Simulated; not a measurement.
# HgI$_{2}$: frozen-core PAW against all-electron methods

```
Hg I
1.0
     2.36680   -3.70415    0.00000
     2.36680    3.70415    0.00000
     0.00000    0.00000   13.94300
Hg I
2 4
Direct
  0.34140 0.65860 0.99610
  0.65860 0.34140 0.49610
  0.08940 0.91060 0.86320
  0.91060 0.08940 0.36320
  0.59310 0.40690 0.12890
  0.40690 0.59310 0.62890
```

Atoms are numbered in the order listed.

Conventional cell: a = 4.734 Å, b = 7.408 Å, c = 13.943 Å, α = 90.00°, β = 90.00°, γ = 90.00°. Around Hg (atom 1) lie 2 I at 2.63 Å. Around I (atom 3) lie 1 Hg at 2.63 Å. Around I (atom 5) lie 1 Hg at 2.63 Å.

The cell is COD entry 1535615, as deposited and not checked against the literature; nothing was relaxed.

No spin–orbit coupling, which matters for the heavy atoms here.

Levels of theory: DFT, PBE, PAW with the program's default frozen-core files, scalar-relativistic; DFT, PBE, all-electron PAW with datasets made for the crystal, scalar-relativistic; DFT, PBE, all-electron LAPW, scalar-relativistic.

For PAW: a Γ-centred 6×6×2 k mesh, Fermi–Dirac smearing of 0.03 eV, cutoff 420 eV, no spin polarisation. The crystal-made all-electron datasets (AE datasets) take a cutoff of 240 eV at this cell. LAPW targets a basis error of 1 meV/atom. The runs share mesh, smearing and spin set-up. Plane-wave (PAW) pressures include the program's estimate of the Pulay term.

Stress and pressure are positive in compression.

Levels count from the top of the valence band.

```
                       quantity     PAW  AE datasets    LAPW
                 pressure (GPa)    1.74         1.75    1.75
                stress xx (GPa)    1.15         1.15    1.15
                stress yy (GPa)    2.22         2.22    2.23
                stress zz (GPa)    1.86         1.87    1.87
          force on I3, z (eV/Å)  -0.235       -0.236  -0.235
          force on I5, z (eV/Å)   0.237        0.239   0.238
                  band gap (eV)   2.021        2.025   2.025
highest filled level at Σ0 (eV)  -0.087       -0.087  -0.087
  lowest empty level at Σ0 (eV)   2.373        2.377   2.377
 highest filled level at Γ (eV)  -0.059       -0.059  -0.059
   lowest empty level at Γ (eV)   2.225        2.229   2.229
```

PAW's pressure differs from the LAPW value by about 0.01 GPa or less. Datasets made for the crystal and LAPW share parts of one code, so their agreement isn't an independent check.

Run times: 3 timed runs behind this (inputs of 6 atoms) took 64 s to 6.5 min of wall time each, on 2 threads (processor not recorded). The program was a development build.
